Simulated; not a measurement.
Input and command of a plane-wave DFT calculation:

```yaml
crystal:
  lattice:
    - [4.1345779272, -2.3870748155, -2.227e-06]
    - [4.1345779272, 2.3870748155, -2.227e-06]
    - [-2.703e-06, 0.0, 5.4980923614]
  atoms:
    - { symbol: Si, position: [0.4689958072, 0.0001028808, 0.1666668524] }
    - { symbol: Si, position: [0.5307865919, 0.4692134081, 0.5] }
    - { symbol: Si, position: [0.9998971192, 0.5310041928, 0.8333331476] }
    - { symbol: O, position: [0.268694238, 0.5868832051, 0.7152542601] }
    - { symbol: O, position: [0.855481131, 0.4133128581, 0.6180838194] }
    - { symbol: O, position: [0.5866871419, 0.144518869, 0.3819161806] }
    - { symbol: O, position: [0.1443267427, 0.2689355668, 0.0486000203] }
    - { symbol: O, position: [0.4131167949, 0.731305762, 0.2847457399] }
    - { symbol: O, position: [0.7310644332, 0.8556732573, 0.9513999797] }
basis:
  ecutwfc: 500
kpoints:
  mp_grid: { grid: [6, 6, 4] }
hamiltonian:
  xc: r2scan
scf:
  occupations: { method: gaussian, width: 0.05 }
output:
  forces: true
  stress: true
  eigenvalues: true
```

```bash
dft run input.yaml --threads 2 --pin off --max-ram 5120MiB --backend cpu --events-out ev --progress --plain --runs-dir out
```

Processor: Arm Neoverse V1, 2 threads, on a host shared with other jobs.

**Question.** Estimate time, memory and problem size.

**Answer.** About 21 s on 2 threads of Arm Neoverse V1 (shared host), peak memory 0.59 GiB. It solves 33 bands at 47 k points (the mesh reduced by symmetry) with about 2691 plane waves, in 7 SCF iterations.
